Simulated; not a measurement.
Computed with DFT PBE, scalar-relativistic, plane waves, PAW. All cells share a 420 eV cutoff and Γ-centred k meshes spaced at most about 0.3 Å⁻¹ (about 0.25 or finer for metals, 2π included). No spin polarisation.

Each guess is relaxed in cell and atoms at zero pressure, on a coarse mesh first where it starts far from rest and then on a converged one. The steps can't lower the symmetry of the start, but it can rise. Energies are static (0 K, no zero-point motion).

This guess for ZrSe3 isn't its lowest structure:

```
Zr Se
1.0
     5.75092    0.00000    0.00000
    -2.87546    4.98045    0.00000
     0.00000    0.00000    4.38895
Zr Se
1 3
Cartesian
  2.8755 1.6601 1.1066
  1.8540 2.2499 4.0918
  2.8755 0.4807 4.0918
  3.8969 2.2499 4.0918
```

**Question.** What does it relax into?

**Answer.** P3m1 at 31.4 Å³/atom → P-6m2 at 32.3 Å³/atom. Conventional cell: a = 6.359 Å, c = 3.694 Å. Around Zr lie 6 Se at 2.68 Å; Se is surrounded by 2 Zr at 2.68 Å and 2 Se at 3.00 Å.

```xyz
4
Lattice="6.3590 0.0000 0.0000 -3.1795 5.5071 0.0000 0.0000 0.0000 3.6942" Properties=species:S:1:pos:R:3 pbc="T T T"
Zr    3.1795    1.8357    0.0000
Se    1.4992    2.8058    1.8471
Se    0.0000    5.4025    1.8471
Se   -1.4992    2.8058    1.8471
```

**Question.** Compare it with the lowest ZrSe3 structure at this level.

**Answer.** It lies 0.40 eV/atom above the lowest of the 9 forms computed, a structure that the Crystallography Open Database (COD) lists. Space group P2_1/m (No. 11), monoclinic, a = 5.484 Å, b = 3.780 Å, c = 10.286 Å, β = 97.1°. Around Zr lie 8 Se at 2.75–2.91 Å; around Se on its first site lie 1 Se at 2.37 Å and 2 Zr at 2.76 Å; around Se on its second site lie 1 Se at 2.37 Å and 2 Zr at 2.76 Å; around Se on its third site lie 4 Zr at 2.75–2.91 Å. That form has 26.5 Å³/atom and a gap of 0.45 eV on its mesh; the guess's end has none. Counting Se atoms around Zr (those within 1.25 times the shortest such distance or 1.15 times the sum of covalent radii), the guess's end has Zr 6 and the lowest form has Zr 8. The lowest form holds Se–Se pairs (shortest 2.37 Å); in the guess's end the shortest Se–Se distance is 3.00 Å.

Weakly bound directions are ill-defined at this level, which has no dispersion term (P2_1/m), and this can change margins and order among such cells. Kohn–Sham gaps at this level usually fall short of measured ones. Some candidate types were left out of the draw beforehand, so a known form may be missing.
